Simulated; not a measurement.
## HfN: the effect of functional

Crystal: HfN.

```
Hf N
1.0
     0.00000    2.43835    2.43835
     2.43835    0.00000    2.43835
     2.43835    2.43835    0.00000
Hf N
1 1
Cartesian
  0.0000 0.0000 0.0000
  1.2192 1.2192 1.2192
```

The cell comes from a database or a generator and needn't be the stable form of this composition.

The cell isn't the ideal one: volume scaled by 0.98.

Alike in all runs:

* Program: an electronic-structure code
* Task: single point
* Potentials or basis: all-electron LAPW, scalar-relativistic
* Cutoff: 398 eV (chosen from the basis error)
* Basis error allowed: 0.001 eV/atom
* k mesh: 9 × 9 × 9
* Occupations: fermi-dirac, width 0.05 eV
* Spin: no spin polarisation

| functional | pressure (GPa) |
| --- | --- |
| LDA | -5.9 |
| PBEsol | -1.2 |
| r2SCAN | ? |

Task: What does the run with functional r2SCAN give?

Result: Pressure 1.8 GPa.

Wall times with 2 atoms in the input: LDA single point, 24 s; PBEsol single point, 27 s; r2SCAN single point, 36 s. They ran on one thread of Arm Neoverse V1. This isn't a like-for-like benchmark. The hosts were shared with other jobs. The program was a development build.
